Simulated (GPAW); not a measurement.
# KCl (Sylvite) (Fm-3m) in GPAW: settings compared, part 2 of 2

GPAW 26.7.0. Earlier steps stand in the parts before.

## (4) Equation of state, M06-L

File run.py:

```python
import spglib
from ase import Atoms
from ase.eos import EquationOfState
from ase.io import Trajectory, read
from ase.units import GPa
from gpaw import GPAW, PW

atoms = read('KCl.cif')
cell, positions, numbers = spglib.find_primitive(
    (atoms.cell[:], atoms.get_scaled_positions(), atoms.numbers), symprec=1e-4)
atoms = Atoms(numbers, cell=cell, scaled_positions=positions, pbc=True)

traj = Trajectory('eos.traj', 'w')
volumes, energies = [], []
for x in [0.94, 0.96, 0.98, 1.0, 1.02, 1.04, 1.06]:
    a = atoms.copy()
    a.set_cell(atoms.cell * x**(1 / 3), scale_atoms=True)
    calc = GPAW(mode=PW(600),
                xc='M06-L',
                kpts={'size': (7, 7, 7), 'gamma': True},
                occupations={'name': 'fermi-dirac', 'width': 0.05},
                nbands=16,
                convergence={'density': 1e-05, 'energy': 1e-05},
                maxiter=150,
                txt=f'eos-{x:.2f}.txt')
    a.calc = calc
    energies.append(a.get_potential_energy(force_consistent=True))
    volumes.append(a.get_volume())
    p = -a.get_stress()[:3].mean() / GPa
    calc.write(f'eos-{x:.2f}.gpw')
    traj.write(a)
    print(f'{x:.2f} {volumes[-1]:10.4f} A^3 {energies[-1]:14.6f} eV {p:9.3f} GPa', flush=True)

v0, e0, B = EquationOfState(volumes, energies, eos='birchmurnaghan').fit()
print(f'V0 = {v0:.4f} A^3, E0 = {e0:.6f} eV, B0 = {B / GPa:.2f} GPa')
```

File KCl.cif:

```cif
data_KCl
_cell_length_a 6.29294000
_cell_length_b 6.29294000
_cell_length_c 6.29294000
_cell_angle_alpha 90.00000000
_cell_angle_beta 90.00000000
_cell_angle_gamma 90.00000000
_space_group_name_H-M_alt 'Fm-3m'
_space_group_name_Hall '-F 4 2 3'
_space_group_IT_number 225
loop_
_space_group_symop_operation_xyz
'x,y,z'
'-x,-y,-z'
'-y,x,z'
'y,-x,-z'
'-x,-y,z'
'x,y,-z'
'y,-x,z'
'-y,x,-z'
'x,-y,-z'
'-x,y,z'
'-y,-x,-z'
'y,x,z'
'-x,y,-z'
'x,-y,z'
'y,x,-z'
'-y,-x,z'
'z,x,y'
'-z,-x,-y'
'z,-y,x'
'-z,y,-x'
'z,-x,-y'
'-z,x,y'
'z,y,-x'
'-z,-y,x'
'-z,x,-y'
'z,-x,y'
'-z,-y,-x'
'z,y,x'
'-z,-x,y'
'z,x,-y'
'-z,y,x'
'z,-y,-x'
'y,z,x'
'-y,-z,-x'
'x,z,-y'
'-x,-z,y'
'-y,z,-x'
'y,-z,x'
'-x,z,y'
'x,-z,-y'
'-y,-z,x'
'y,z,-x'
'-x,-z,-y'
'x,z,y'
'y,-z,-x'
'-y,z,x'
'x,-z,y'
'-x,z,-y'
'x,y+1/2,z+1/2'
'-x,-y+1/2,-z+1/2'
'-y,x+1/2,z+1/2'
'y,-x+1/2,-z+1/2'
[... 63 lines left out ...]
'-z+1/2,y,-x+1/2'
'z+1/2,-x,-y+1/2'
'-z+1/2,x,y+1/2'
'z+1/2,y,-x+1/2'
'-z+1/2,-y,x+1/2'
'-z+1/2,x,-y+1/2'
'z+1/2,-x,y+1/2'
'-z+1/2,-y,-x+1/2'
'z+1/2,y,x+1/2'
'-z+1/2,-x,y+1/2'
'z+1/2,x,-y+1/2'
'-z+1/2,y,x+1/2'
'z+1/2,-y,-x+1/2'
'y+1/2,z,x+1/2'
'-y+1/2,-z,-x+1/2'
'x+1/2,z,-y+1/2'
'-x+1/2,-z,y+1/2'
'-y+1/2,z,-x+1/2'
'y+1/2,-z,x+1/2'
'-x+1/2,z,y+1/2'
'x+1/2,-z,-y+1/2'
'-y+1/2,-z,x+1/2'
'y+1/2,z,-x+1/2'
'-x+1/2,-z,-y+1/2'
'x+1/2,z,y+1/2'
'y+1/2,-z,-x+1/2'
'-y+1/2,z,x+1/2'
'x+1/2,-z,y+1/2'
'-x+1/2,z,-y+1/2'
'x+1/2,y+1/2,z'
'-x+1/2,-y+1/2,-z'
'-y+1/2,x+1/2,z'
'y+1/2,-x+1/2,-z'
'-x+1/2,-y+1/2,z'
'x+1/2,y+1/2,-z'
'y+1/2,-x+1/2,z'
'-y+1/2,x+1/2,-z'
'x+1/2,-y+1/2,-z'
'-x+1/2,y+1/2,z'
'-y+1/2,-x+1/2,-z'
'y+1/2,x+1/2,z'
'-x+1/2,y+1/2,-z'
'x+1/2,-y+1/2,z'
'y+1/2,x+1/2,-z'
'-y+1/2,-x+1/2,z'
'z+1/2,x+1/2,y'
'-z+1/2,-x+1/2,-y'
'z+1/2,-y+1/2,x'
'-z+1/2,y+1/2,-x'
'z+1/2,-x+1/2,-y'
'-z+1/2,x+1/2,y'
'z+1/2,y+1/2,-x'
'-z+1/2,-y+1/2,x'
'-z+1/2,x+1/2,-y'
'z+1/2,-x+1/2,y'
'-z+1/2,-y+1/2,-x'
'z+1/2,y+1/2,x'
'-z+1/2,-x+1/2,y'
'z+1/2,x+1/2,-y'
'-z+1/2,y+1/2,x'
'z+1/2,-y+1/2,-x'
'y+1/2,z+1/2,x'
'-y+1/2,-z+1/2,-x'
'x+1/2,z+1/2,-y'
'-x+1/2,-z+1/2,y'
'-y+1/2,z+1/2,-x'
'y+1/2,-z+1/2,x'
'-x+1/2,z+1/2,y'
'x+1/2,-z+1/2,-y'
'-y+1/2,-z+1/2,x'
'y+1/2,z+1/2,-x'
'-x+1/2,-z+1/2,-y'
'x+1/2,z+1/2,y'
'y+1/2,-z+1/2,-x'
'-y+1/2,z+1/2,x'
'x+1/2,-z+1/2,y'
'-x+1/2,z+1/2,-y'
loop_
_atom_site_label
_atom_site_type_symbol
_atom_site_symmetry_multiplicity
_atom_site_Wyckoff_symbol
_atom_site_fract_x
_atom_site_fract_y
_atom_site_fract_z
_atom_site_occupancy
K1 K 4 a 0.0000000000 0.0000000000 0.0000000000 1
Cl1 Cl 4 b 0.5000000000 0.0000000000 0.0000000000 1
```

Potentials or basis: GPAW PAW data sets (gpaw-data 1.2.1), pw.

On the command line:

```console
$ OMP_NUM_THREADS=1 python run.py
```

The log of the run:

```text
__  _  _
 | _ |_)|_||  |
 |__||  | ||/\| - 26.7.0

Input parameters:
  mode=PW(ecut=600.0),
  convergence={'density': 1e-05, 'energy': 1e-05},
  kpts=MonkhorstPack(size=(7, 7, 7), gamma=True),
  maxiter=150,
  nbands=16,
  occupations=Occupations(name='fermi-dirac', width=0.05),
  xc=XC(name='M06-L')

Diagonalizing LCAO Hamiltonian
Converting LCAO to pw mode

                Cl

       K

Atoms  # Å, Bohr magnetons
|   | symbol |        x |        y |        z |    initial magnetic moments |
|---|--------|----------|----------|----------|-----------------------------|
| 0 |      K | 0.000000 | 0.000000 | 0.000000 | ( 0.0000,  0.0000,  0.0000) |
| 1 |     Cl | 3.082238 | 3.082238 | 3.082238 | ( 0.0000,  0.0000,  0.0000) |

Unit cell  # Å
| periodic |        x |        y |        z |  lengths |    angles |
|----------|----------|----------|----------|----------|-----------|
|      yes | 0.000000 | 3.082238 | 3.082238 | 4.358943 | 60.000000 |
|      yes | 3.082238 | 0.000000 | 3.082238 | 4.358943 | 60.000000 |
|      yes | 3.082238 | 3.082238 | 0.000000 | 4.358943 | 60.000000 |

Number of symmetries: 48
Symmetry operations  # r_c * U_cc + t_c -> r_c
|    | kind |            matrix            |
|----|------|------------------------------|
|  0 |  σ   |  1, 0, 0,  1, 0,-1,  1,-1, 0 |
|  1 |  C2  |  1, 0, 0,  1,-1, 0,  1, 0,-1 |
|  2 |  E   |  1, 0, 0,  0, 1, 0,  0, 0, 1 |
|  3 |  σ   |  1, 0, 0,  0, 0, 1,  0, 1, 0 |
|  4 |  C4  |  1, 0,-1,  1, 0, 0,  1,-1, 0 |
|  5 |  S6  |  1, 0,-1,  1,-1, 0,  1, 0, 0 |
|  6 |  σ   |  1, 0,-1,  0, 1,-1,  0, 0,-1 |
|  7 |  C3  |  1, 0,-1,  0, 0,-1,  0, 1,-1 |
|  8 |  S6  |  1,-1, 0,  1, 0, 0,  1, 0,-1 |
|  9 |  C4  |  1,-1, 0,  1, 0,-1,  1, 0, 0 |
| 10 |  C3  |  1,-1, 0,  0,-1, 1,  0,-1, 0 |
| 11 |  σ   |  1,-1, 0,  0,-1, 0,  0,-1, 1 |
| 12 |  σ   |  0, 1, 0,  1, 0, 0,  0, 0, 1 |
| 13 |  C4  |  0, 1, 0,  0, 1,-1, -1, 1, 0 |
| 14 |  C3  |  0, 1, 0,  0, 0, 1,  1, 0, 0 |
| 15 |  S6  |  0, 1, 0, -1, 1, 0,  0, 1,-1 |
| 16 |  C2  |  0, 1,-1,  1, 0,-1,  0, 0,-1 |
| 17 |  σ   |  0, 1,-1,  0, 1, 0, -1, 1, 0 |
| 18 |  S4  |  0, 1,-1,  0, 0,-1,  1, 0,-1 |
| 19 |  C4  |  0, 1,-1, -1, 1, 0,  0, 1, 0 |
| 20 |  C3  |  0, 0, 1,  1, 0, 0,  0, 1, 0 |
| 21 |  σ   |  0, 0, 1,  0, 1, 0,  1, 0, 0 |
| 22 |  S6  |  0, 0, 1,  0,-1, 1, -1, 0, 1 |
| 23 |  C4  |  0, 0, 1, -1, 0, 1,  0,-1, 1 |
| 24 |  S4  |  0, 0,-1,  1, 0,-1,  0, 1,-1 |
| 25 |  C3  |  0, 0,-1,  0, 1,-1,  1, 0,-1 |
| 26 |  C2  |  0, 0,-1,  0,-1, 0, -1, 0, 0 |
| 27 |  S6  |  0, 0,-1, -1, 0, 0,  0,-1, 0 |
| 28 |  S4  |  0,-1, 1,  1,-1, 0,  0,-1, 0 |
| 29 |  C4  |  0,-1, 1,  0, 0, 1, -1, 0, 1 |
| 30 |  C2  |  0,-1, 1,  0,-1, 0,  1,-1, 0 |
| 31 |  σ   |  0,-1, 1, -1, 0, 1,  0, 0, 1 |
| 32 |  C3  |  0,-1, 0,  1,-1, 0,  0,-1, 1 |
| 33 |  S6  |  0,-1, 0,  0, 0,-1, -1, 0, 0 |
| 34 |  S4  |  0,-1, 0,  0,-1, 1,  1,-1, 0 |
| 35 |  C2  |  0,-1, 0, -1, 0, 0,  0, 0,-1 |
| 36 |  C2  | -1, 1, 0,  0, 1, 0,  0, 1,-1 |
| 37 |  S6  | -1, 1, 0,  0, 1,-1,  0, 1, 0 |
| 38 |  S4  | -1, 1, 0, -1, 0, 1, -1, 0, 0 |
| 39 |  C3  | -1, 1, 0, -1, 0, 0, -1, 0, 1 |
| 40 |  S6  | -1, 0, 1,  0, 0, 1,  0,-1, 1 |
| 41 |  C2  | -1, 0, 1,  0,-1, 1,  0, 0, 1 |
| 42 |  C3  | -1, 0, 1, -1, 1, 0, -1, 0, 0 |
| 43 |  S4  | -1, 0, 1, -1, 0, 0, -1, 1, 0 |
| 44 |  C2  | -1, 0, 0,  0, 0,-1,  0,-1, 0 |
| 45 |  i   | -1, 0, 0,  0,-1, 0,  0, 0,-1 |
| 46 |  σ   | -1, 0, 0, -1, 1, 0, -1, 0, 1 |
| 47 |  C2  | -1, 0, 0, -1, 0, 1, -1, 1, 0 |

BZ-sampling:
  Number of BZ points: 343
  Number of IBZ points: 20

  Monkhorst-Pack size: [7, 7, 7]
  Monkhorst-Pack shift: [0, 0, 0]

K-points  # in reciprocal-cell coordinates
|     |                                coordinates |     weight |
|-----|--------------------------------------------|------------|
|   0 | (  0.00000000,   0.00000000,   0.00000000) | 0.00291545 |
|   1 | (  0.14285714,   0.14285714,   0.00000000) | 0.01749271 |
|   2 | (  0.14285714,   0.14285714,   0.14285714) | 0.02332362 |
|   3 | (  0.28571429,   0.14285714,   0.14285714) | 0.03498542 |
|   4 | (  0.28571429,   0.28571429,   0.00000000) | 0.01749271 |
|   5 | (  0.28571429,   0.28571429,   0.14285714) | 0.06997085 |
|   6 | (  0.28571429,   0.28571429,   0.28571429) | 0.02332362 |
|   7 | (  0.42857143,  -0.28571429,  -0.28571429) | 0.03498542 |
|   8 | (  0.42857143,   0.28571429,  -0.42857143) | 0.13994169 |
|   9 | (  0.42857143,   0.28571429,  -0.28571429) | 0.06997085 |
| ... |                                            |            |
|  19 | (  0.42857143,   0.42857143,   0.42857143) | 0.02332362 |

Plane wave coefficients: 1968
Cutoff: 600.0 eV

Spin-components: 1 (collinear spins)
Bands:           16
Projectors:      10
Spin-degeneracy: 2
Datatype:        complex128

Parallelization:
  kpt:    1
  domain: 1
  band:   1

Density:
  Valence electrons: 16.0
  Components: 1
  Grid points: [25 25 25]
  Charge: 0.0  # |e|

Potential:
  Grid points: [25 25 25]

species:
  K:
    name:    Potassium
    Z:       19.0
    valence: 9
    core:    10
    charge:  0.0  # [|e|]
    compensation charges:
      type: gauss
      rc: 0.35  # [Å]
      lmax: 2
    cutoffs:
      filter: 1.91  # [Å]
      core: 1.27  # [Å]
    projectors
    | kind |    occ | energy [eV] | rcut [Å] |
    |------|--------|-------------|----------|
    |   3s |  2.000 |     -35.338 |    1.122 |
    |   4s |  1.000 |      -2.319 |    1.122 |
    |   3p |  6.000 |     -18.813 |    1.106 |
    |    p |        |       8.398 |    1.106 |
    |    d |        |       0.000 |    0.937 |

    Using partial waves for K as LCAO basis

  Cl:
    name:    Chlorine
    Z:       17.0
    valence: 7
    core:    10
    charge:  0.0  # [|e|]
    compensation charges:
      type: gauss
      rc: 0.25  # [Å]
      lmax: 2
    cutoffs:
      filter: 1.40  # [Å]
      core: 1.49  # [Å]
    projectors
    | kind |    occ | energy [eV] | rcut [Å] |
    |------|--------|-------------|----------|
    |   3s |  2.000 |     -20.689 |    0.794 |
    |   3p |  5.000 |      -8.594 |    0.794 |
    |    s |        |       6.523 |    0.794 |
    |    p |        |      18.617 |    0.794 |
    |    d |        |       0.000 |    0.794 |

    Using partial waves for Cl as LCAO basis

Reference energy: -28937.202614  # eV

eigensolver:
  PPCG
  Converge bands: occupied
  niter=2

density mixing:
  MSR1-Mixer
  Pratt-step length: 0.05
  Maximum mixing coefficient: 0.75
  Old densities: 10
  SVD Regularization: 0.005
  Good broyden scale: 1.0
  Trust region scale: 1.0
  Backstep threshold: 4.0
  History deletion threshold: 6.0
  Fourier metric: weight=20.0, sigma=0.015

occupation numbers:
  Fermi-Dirac:
    width: 0.0500  # eV

poisson solver:
  ecut: 4800.0  # eV

xc functional:
  name: M06-L with 2 nearest neighbor stencil

convergence criteria:
- Maximum integral of absolute [dens]ity change: 1e-05 electrons / valence electron
- Maximum [total energy] change in last 3 cyles: 1e-05 eV / valence electron
- Maximum integral of absolute [eigenst]ate change: 4e-08 eV^2 / valence electron
maximum number of iterations: 150

SCF iterations
|iter     | |      energy | eigst |  dens |
|---------|-|-------------|-------|-------|
|iter:   1| |  162.182514 | +4.49 |       |
|iter:   2| |-9664.797135 | +5.22 | -0.34 |
|iter:   3| |  147.337244 | +2.57 | -0.17 |
|iter:   4| |  -16.470975 | +1.60 | -0.45 |
|iter:   5| |  -18.274028 | -0.64 | -0.68 |
|iter:   6| |  -17.644899 | -1.41 | -0.77 |
|iter:   7| |  -17.293965 | -1.41 | -0.94 |
|iter:   8| |  -17.333008 | -1.71 | -1.24 |
|iter:   9| |  -17.392001 | -2.02 | -1.48 |
|iter:  10| |  -17.460117 | -1.74 | -1.40 |
|iter:  11| |  -17.509555 | -1.97 | -1.80 |
|iter:  12| |  -17.545805 | -1.95 | -2.08 |
|iter:  13| |  -17.550158 | -2.47 | -2.11 |
|iter:  14| |  -17.541514 | -2.79 | -2.13 |
|iter:  15| |  -17.548763 | -2.32 | -2.38 |
|iter:  16| |  -17.552024 | -1.95 | -2.49 |
|iter:  17| |  -17.545620 | -3.00 | -2.69 |
|iter:  18| |  -17.544982 | -2.94 | -3.16 |
|iter:  19| |  -17.543972 | -3.79 | -3.53 |
|iter:  20| |  -17.544055 | -4.38 | -3.91 |
|iter:  21| |  -17.543938c| -4.07 | -4.05 |
|iter:  22| |  -17.543927c| -5.11 | -4.69 |
|iter:  23| |  -17.543920c| -5.93 | -4.92 |
|iter:  24| |  -17.543918c| -6.57 | -5.20c|
|iter:  25| |  -17.543918c| -7.68c| -5.33c|

Converged in 25 steps
Energy contributions relative to reference atoms: (reference = -28937.202614)

Energy contributions:
  Kinetic:          -4.715401
  Coulomb:           6.491050
  Zero:             -1.003201
  External:          0.000000
  Xc:              -18.316366
  Entropy:          -0.000000
  Spinorbit:         0.000000
  ----------------------------
  Free energy:     -17.543918
  Extrapolated:    -17.543918

dipole moment: (-22.472775, -22.472775, -22.472775)  # |e|*Ang

Fermi level: 3.105
Eigenvalues  # (at kpt = [0.000, 0.000, 0.000])
| band index |      eig [eV] | occ [0-2] |
|------------|---------------|-----------|
|          0 |       -28.756 |     2.000 |
|          1 |       -13.283 |     2.000 |
|          2 |       -11.216 |     2.000 |
|          3 |       -11.216 |     2.000 |
|          4 |       -11.216 |     2.000 |
|          5 |        -0.420 |     2.000 |
[... 8 lines left out ...]
|         14 |        12.603 |     0.000 |
|         15 |        16.482 |     0.000 |

Gap: 6.594 eV
Transition (v -> c):
  (s=0, k=0, n=7, [0.00, 0.00, 0.00]) -> (s=0, k=0, n=8, [0.00, 0.00, 0.00])
No difference between direct/indirect transitions

Stress tensor  # eV/Ang^3
|         x |         y |         z |
|-----------|-----------|-----------|
| -0.007537 | -0.000000 | -0.000000 |
| -0.000000 | -0.007537 | -0.000000 |
| -0.000000 | -0.000000 | -0.007537 |

# Writing to eos-0.94.gpw (mode='')
```

What came out:

```yaml
Equilibrium_volume: "31.17 Å³/atom (rough: see the caveat)"
Bulk_modulus: 17.6 GPa (rough)
```

Energy against volume, from the lowest point:
```csv
volume (Å³/atom),energy (meV/atom)
29.282,7.46
29.905,3.13
30.528,0.64
31.151,0.00
31.774,0.53
32.397,2.26
33.020,5.00
```

Caveat: the fit is doubtful: noisy points or a state that changes with volume; the PAW data sets were made with another functional, which shifts forces and pressure a little.
